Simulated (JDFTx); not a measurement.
# HfTe2 (P-3m1) in JDFTx: reference runs

How does HfTe2 come out in PBEsol? The cell is run as given.

Everything below comes from runs of JDFTx 1.7.0 (patched build). Logs are shortened: lines on timing, memory, paths and dates and some standing lists are left out, and cuts for length are marked. The log counts tension as positive stress, the text compression.

## 1. The structure

It takes space group P-3m1 (No. 164, trigonal). Conventional cell: a = 3.992 Å, b = 3.992 Å, c = 7.032 Å, α = 90.00°, β = 90.00°, γ = 120.00°. Hf (site symmetry -3m) has 6 Te at 2.89 Å as nearest neighbours. Te (site symmetry 3m) has 3 Hf at 2.89 Å as nearest neighbours.

The cell is a database's computed one.

## 2. Single point, PBEsol

The input, HfTe2.in:

```
lattice \
    7.5445428678    -3.7722714340     0.0000000000 \
    0.0000000000     6.5337657835     0.0000000000 \
    0.0000000000     0.0000000000    13.2892395309
coords-type Lattice
ion Hf     0.0000000000     0.0000000000     0.0000000000 1
ion Te     0.6666666667     0.3333333333     0.7526993500 1
ion Te     0.3333333333     0.6666666667     0.2473006500 1

ion-species pseudo/Hf.upf
ion-species pseudo/Te.upf
elec-cutoff 40 320
elec-ex-corr gga-PBEsol
kpoint-folding 8 8 4
elec-smearing Fermi 0.0018374661
elec-n-bands 30
electronic-SCF nIterations 100 energyDiffThreshold 1e-09
electronic-minimize nIterations 30 energyDiffThreshold 1e-7
converge-empty-states yes
forces-output-coords Cartesian

dump-name run.$VAR
dump End Ecomponents EigStats BandEigs Kpoints Forces Stress ElecDensity Dtot KEdensity
```

Potentials or basis: PseudoDojo-SR-PBEsol-0.4.1-standard with smoothed tails.

Run with:

```
> jdftx -c 1 -i HfTe2.in -o HfTe2.out
```

The log of the run:

```text
*************** JDFTx 1.7.0 (patched build) ***************

Input parsed successfully to the following command list (including defaults):
[... the input with its defaults ...]

---------- Setting up symmetries ----------

Found 24 point-group symmetries of the bravais lattice
Found 12 space-group symmetries with basis
Applied RMS atom displacement 3.55653e-10 bohrs to make symmetries exact.

---------- Initializing the Grid ----------
R =
[      7.54454     -3.77227            0  ]
[            0      6.53377            0  ]
[            0            0      13.2892  ]
unit cell volume = 655.083
G =
[   0.832812   0.480824         -0  ]
[          0   0.961648          0  ]
[          0         -0   0.472802  ]
Minimum fftbox size, Smin = [  64  64  108  ]
Chosen fftbox size, S = [  64  64  108  ]

---------- Initializing tighter grid for wavefunction operations ----------
R =
[      7.54454     -3.77227            0  ]
[            0      6.53377            0  ]
[            0            0      13.2892  ]
unit cell volume = 655.083
G =
[   0.832812   0.480824         -0  ]
[          0   0.961648          0  ]
[          0         -0   0.472802  ]
Minimum fftbox size, Smin = [  44  44  76  ]
Chosen fftbox size, S = [  48  48  80  ]

---------- Exchange Correlation functional ----------
Initalized PBEsol GGA exchange.
Initalized PBEsol GGA correlation.

---------- Setting up pseudopotentials ----------
Width of ionic core gaussian charges (only for fluid interactions / plotting) set to 0

Reading pseudopotential file 'pseudo/Hf.upf':
  'Hf' pseudopotential, 'PBESOL' functional
  Generated using ONCVPSP code by D. R. Hamann
  12 valence electrons, 4 orbitals, 8 projectors, 1001 radial grid points, with lMax = 3
    5S    l: 0   occupation:  2.0   eigenvalue: -2.463722
    5P    l: 1   occupation:  6.0   eigenvalue: -1.307898
    5D    l: 2   occupation:  2.0   eigenvalue: -0.099752
    6S    l: 0   occupation:  2.0   eigenvalue: -0.188562
  Core radius for overlap checks: 2.38 bohrs.

Reading pseudopotential file 'pseudo/Te.upf':
  'Te' pseudopotential, 'PBESOL' functional
  Generated using ONCVPSP code by D. R. Hamann
  16 valence electrons, 3 orbitals, 6 projectors, 1001 radial grid points, with lMax = 2
    4D    l: 2   occupation: 10.0   eigenvalue: -1.528329
    5S    l: 0   occupation:  2.0   eigenvalue: -0.556831
    5P    l: 1   occupation:  4.0   eigenvalue: -0.219319
  Core radius for overlap checks: 2.04 bohrs.

Initialized 2 species with 3 total atoms.

Folded 1 k-points by 8x8x4 to 256 k-points.

---------- Setting up k-points, bands, fillings ----------
Reduced to 35 k-points under symmetry.
Computing the number of bands and number of electrons
Calculating initial fillings.
nElectrons:  44.000000   nBands: 30   nStates: 35

----- Setting up reduced wavefunction bases (one per k-point) -----
average nbasis = 7915.621 , ideal nbasis = 7915.541

---------- Setting up ewald sum ----------
Optimum gaussian width for ewald sums = 2.885064 bohr.
Real space sum over 1521 unit cells with max indices [  6  6  4  ]
Reciprocal space sum over 2057 terms with max indices [  5  5  8  ]

---------- Allocating electronic variables ----------
Initializing wave functions:  linear combination of atomic orbitals
Note: number of bands (30) exceeds available atomic orbitals (28)
Hf pseudo-atom occupations:   s ( 2 2 )  p ( 6 )  d ( 2 )
Te pseudo-atom occupations:   s ( 2 )  p ( 4 )  d ( 10 )
	FillingsUpdate:  mu: +0.278178317  nElectrons: 44.000000
LCAOMinimize: Iter:   0  F: -236.7528591476889233  |grad|_K:  4.358e-03  alpha:  1.000e+00
	FillingsUpdate:  mu: +0.301245203  nElectrons: 44.000000
LCAOMinimize: Iter:   1  F: -236.7919410969644787  |grad|_K:  3.223e-03  alpha:  7.126e-02  linmin: -3.086e-01  cgtest:  9.107e-01
LCAOMinimize: Encountered beta<0, resetting CG.
[... 11 lines of inner loops ...]
LCAOMinimize: Iter:   6  F: -236.8254581257008340  |grad|_K:  5.199e-06  alpha:  2.304e-01  linmin:  6.208e-04  cgtest:  2.102e-02
	FillingsUpdate:  mu: +0.336806929  nElectrons: 44.000000
LCAOMinimize: Iter:   7  F: -236.8254583944676028  |grad|_K:  5.363e-07  alpha:  6.327e-01  linmin:  7.829e-04  cgtest: -6.628e-02
LCAOMinimize: Converged (|Delta F|<1.000000e-06 for 2 iters).

-------- Electronic minimization -----------
Will mix electronic density at each iteration.
	FillingsUpdate:  mu: +0.336806929  nElectrons: 44.000000
	FillingsUpdate:  mu: +0.325525867  nElectrons: 44.000000
SCF: Cycle:  0   F: -236.848263359921333   dF: -2.280e-02   |Residual|: 9.100e-02   |deigs|: 6.807e-02
	FillingsUpdate:  mu: +0.329625186  nElectrons: 44.000000
SCF: Cycle:  1   F: -236.911368089782854   dF: -6.310e-02   |Residual|: 4.433e-02   |deigs|: 1.020e-02
	FillingsUpdate:  mu: +0.328986604  nElectrons: 44.000000
SCF: Cycle:  2   F: -236.916346460876440   dF: -4.978e-03   |Residual|: 1.864e-02   |deigs|: 3.814e-03
	FillingsUpdate:  mu: +0.329946564  nElectrons: 44.000000
SCF: Cycle:  3   F: -236.917426137564888   dF: -1.080e-03   |Residual|: 6.489e-03   |deigs|: 9.366e-04
	FillingsUpdate:  mu: +0.330620980  nElectrons: 44.000000
SCF: Cycle:  4   F: -236.917480085540461   dF: -5.395e-05   |Residual|: 2.558e-03   |deigs|: 7.096e-04
	FillingsUpdate:  mu: +0.330980164  nElectrons: 44.000000
SCF: Cycle:  5   F: -236.917489407704409   dF: -9.322e-06   |Residual|: 8.855e-04   |deigs|: 5.143e-04
	FillingsUpdate:  mu: +0.331123444  nElectrons: 44.000000
SCF: Cycle:  6   F: -236.917490778106554   dF: -1.370e-06   |Residual|: 3.008e-04   |deigs|: 1.588e-04
	FillingsUpdate:  mu: +0.331113342  nElectrons: 44.000000
SCF: Cycle:  7   F: -236.917490916838460   dF: -1.387e-07   |Residual|: 6.411e-05   |deigs|: 2.189e-05
	FillingsUpdate:  mu: +0.331117117  nElectrons: 44.000000
SCF: Cycle:  8   F: -236.917490950166069   dF: -3.333e-08   |Residual|: 3.762e-05   |deigs|: 1.137e-05
	FillingsUpdate:  mu: +0.331115983  nElectrons: 44.000000
SCF: Cycle:  9   F: -236.917490960273369   dF: -1.011e-08   |Residual|: 1.293e-05   |deigs|: 1.009e-05
	FillingsUpdate:  mu: +0.331116553  nElectrons: 44.000000
SCF: Cycle: 10   F: -236.917490963073391   dF: -2.800e-09   |Residual|: 5.968e-06   |deigs|: 8.304e-06
	FillingsUpdate:  mu: +0.331115956  nElectrons: 44.000000
SCF: Cycle: 11   F: -236.917490964180701   dF: -1.107e-09   |Residual|: 2.871e-06   |deigs|: 1.179e-05
	FillingsUpdate:  mu: +0.331116033  nElectrons: 44.000000
SCF: Cycle: 12   F: -236.917490964536910   dF: -3.562e-10   |Residual|: 8.104e-07   |deigs|: 5.832e-06
	FillingsUpdate:  mu: +0.331115961  nElectrons: 44.000000
SCF: Cycle: 13   F: -236.917490964702182   dF: -1.653e-10   |Residual|: 7.658e-07   |deigs|: 7.261e-06
SCF: Converged (|Delta E|<1.000000e-09 for 2 iters).

Setting wave functions to eigenvectors of Hamiltonian
Converging empty states (this may take a while): |deigs|: 1.262e-04

# Stress tensor in Cartesian coordinates [Eh/a0^3]:
[  7.99958e-05            0            0  ]
[            0  7.99958e-05            0  ]
[            0            0  3.58284e-05  ]

# Ionic positions in lattice coordinates:
ion Hf   0.000000000000000   0.000000000000000   0.000000000000000 1
ion Te   0.666666666666667   0.333333333333333   0.752699350000000 1
ion Te   0.333333333333333   0.666666666666667   0.247300650000000 1

# Forces in Cartesian coordinates:
force Hf   0.000000000000000   0.000000000000000   0.000000000000000 1
force Te   0.000000000000000  -0.000000000000000   0.000074699973004 1
force Te   0.000000000000000  -0.000000000000000  -0.000074699973004 1

# Energy components:
   Eewald =     -145.6120018284515254
       EH =       69.9430964052868234
     Eloc =     -198.8089471680947327
      Enl =      -56.5380590282895170
      Exc =      -62.8918477239968752
 Exc_core =       28.9097897703669986
       KE =      128.0807015014057129
-------------------------------------
     Etot =     -236.9172680717730941
       TS =        0.0002228929290914
-------------------------------------
        F =     -236.9174909647021821

IonicMinimize: Iter:   0  F: -236.917490964702182  |grad|_K:  3.521e-05
IonicMinimize: Converged (|grad|_K<1.000000e-04).

#--- Lowdin population analysis ---
# oxidation-state Hf +0.403
# oxidation-state Te -0.123 -0.123

Dumping 'run.eigStats' ...
	eMin: -1.983258 at state 1 ( [ +0.000000 +0.000000 +0.250000 ] spin 0 )
	HOMO: +0.328108 at state 17 ( [ +0.000000 +0.500000 +0.500000 ] spin 0 )
	mu  : +0.331116
	LUMO: +0.332656 at state 12 ( [ +0.000000 +0.375000 +0.250000 ] spin 0 )
	eMax: +0.613284 at state 32 ( [ +0.250000 +0.375000 +0.000000 ] spin 0 )
	HOMO-LUMO gap: +0.004549
	Optical gap  : +0.019231 at state 0 ( [ +0.000000 +0.000000 +0.000000 ] spin 0 )
Done!
[note: the HOMO, LUMO and gaps printed at the end count levels as full or empty at half filling, so they show a gap where a level is partly filled]
```

Wall time 9.3 min (1 thread of Arm Neoverse V1, shared host); peak memory 0.5 GiB.

What came out:

| Property | Result |
| --- | --- |
| Free energy | -6446.8534 eV |
| Pressure | -1.9 GPa |
| Largest force | 0.004 eV/Å |
| Band gap on the k mesh | none (metal or under the smearing width) |
| Loewdin charges | Hf +0.40; Te -0.12 e |

Forces on the atoms (eV/Å):
```
Hf   0.000  0.000  0.000
Te   0.000  0.000  0.004
Te   0.000  0.000 -0.004
```

Levels at points of the mesh, in eV from the Fermi level:
| k point | band 18 | band 19 | band 20 | band 21 | band 22 | band 23 | band 24 | band 25 | band 26 | band 27 |
| --- | --- | --- | --- | --- | --- | --- | --- | --- | --- | --- |
| (0.00, 0.00, 0.00) | -2.18 | -2.18 | -0.21 | 0.31 | 0.31 | 0.85 | 0.88 | 0.88 | 4.00 | 4.00 |
| (0.00, 0.00, 0.50) | -2.22 | -2.15 | -2.15 | 0.18 | 0.18 | 0.87 | 0.87 | 1.33 | 4.32 | 4.32 |
| (0.00, 0.50, 0.00) | -3.45 | -2.60 | -2.32 | -2.19 | -1.27 | 0.11 | 2.33 | 2.33 | 3.38 | 4.61 |
| (0.00, 0.50, 0.50) | -3.91 | -2.56 | -2.32 | -1.32 | -1.04 | -0.08 | 2.33 | 2.34 | 3.72 | 3.86 |

Caveat: the atomic charges don't sum to the cell's charge; this functional lacks dispersion, which binds the layers, so the pressure and a relaxed spacing across them are unreliable. The run has no spin-orbit coupling, so splittings on Hf, Te are missing.
